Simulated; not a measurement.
# CoCl2: a single point and what it writes

Aim: for CoCl2, a database structure at a slightly changed volume, find whether it is a metal or has a gap, how the charge is shared and how far the cell is from equilibrium. The atoms and the cell stay fixed.

All numbers below are computed with an electronic-structure code (DFT, r2SCAN, no spin polarisation, plane waves, PAW).

### 1 The cell

It takes space group R-3m (No. 166, trigonal). The conventional cell has a = 3.509 Å, b = 3.509 Å, c = 17.261 Å, α = 90.00°, β = 90.00°, γ = 120.00°. Co (site symmetry -3m) is surrounded by 6 Cl at 2.48 Å. Cl (site symmetry 3m) is surrounded by 3 Co at 2.48 Å.

Coordinates:

```xyz
3
Lattice="6.0998 0.0000 0.0000 5.0906 3.3605 0.0000 5.0906 1.5287 2.9926" Properties=species:S:1:pos:R:3 pbc="T T T"
Co    0.0000    0.0000    0.0000
Cl    4.0703    1.2223    0.7482
Cl   12.2108    3.6669    2.2445
```

It is a restart: the density comes from an earlier run on this cell.

### 2 The calculation

input.yaml

```yaml
crystal:
  lattice:
    - [6.09979374, 0.0, 0.0]
    - [5.09064426, 3.36048134, 0.0]
    - [5.09064426, 1.5287212, 2.99264199]
  atoms:
    - { symbol: Co, position: [0.0, 0.0, 0.0] }
    - { symbol: Cl, position: [0.25, 0.25, 0.25] }
    - { symbol: Cl, position: [0.75, 0.75, 0.75] }
  symmetry: { tolerance: 0.0003 }
kpoints:
  mp_grid: { grid: [11, 11, 11], shift: [0, 0, 0] }
magnetization:
  spin_polarized: false
scf:
  occupations: { method: gaussian, width: 0.2043 }
  lower_state_search: "off"
  max_iter: 200
hamiltonian:
  pseudopotentials: { kind: paw }
  xc: r2scan
basis:
  ecutwfc: 500
  fft_grid_basis: typed
output:
  forces: true
  stress: true
  eigenvalues: true
  bader: true
  populations: true
  elf: true
  write_potential: true
  volumetric_format: npy
  dos:
    e_range: [-12, 8]
    de: 0.05
    projected: { site_lists: { Cl: [Cl], Co: [Co] } }
checkpoint:
  read: saved_state
```

**Question.** What will these runs give? Wanted: largest force; pressure; character; Bader charges.

The runs gave:

| quantity | value |
| --- | --- |
| largest force | 1.567 eV/Å on Cl |
| pressure | -9.0 GPa |
| formation energy (elements from separate runs) | -0.45 eV/atom |
| character | metal |
| density of states, mean within 0.25 eV of the Fermi level | 6.4 per eV per cell |
| Bader charges | Co +1.03, Cl -0.52 e |

**Reading.** The cell is metallic; within 0.25 eV of the Fermi level the density of states averages 6.4 per eV per cell, mostly Co d (76 %) and Cl p (23 %). Semilocal functionals often make such open-shell compounds metallic where a U or a hybrid opens a gap. Co loses most charge (+1.03 e on average) and Cl gains most (-0.52 e). Cl feels the largest force, 1.57 eV/Å, so the positions are not relaxed. Set against separate runs on the elements (Co hcp, Cl2 molecule), it forms at -0.45 eV per atom, which says nothing yet of rival compounds.

Limits of this run: an odd count of electrons without spin polarisation forces a partly filled band; a 3d oxide or halide that comes out metallic without a U or exact exchange, which may be an insulator in nature; no spin polarisation, so a magnetic state may lie lower; wide smearing.

Timing: the run behind this (3 atoms in its input) took 30 s of wall time on one thread (processor not recorded). The program was a development build.
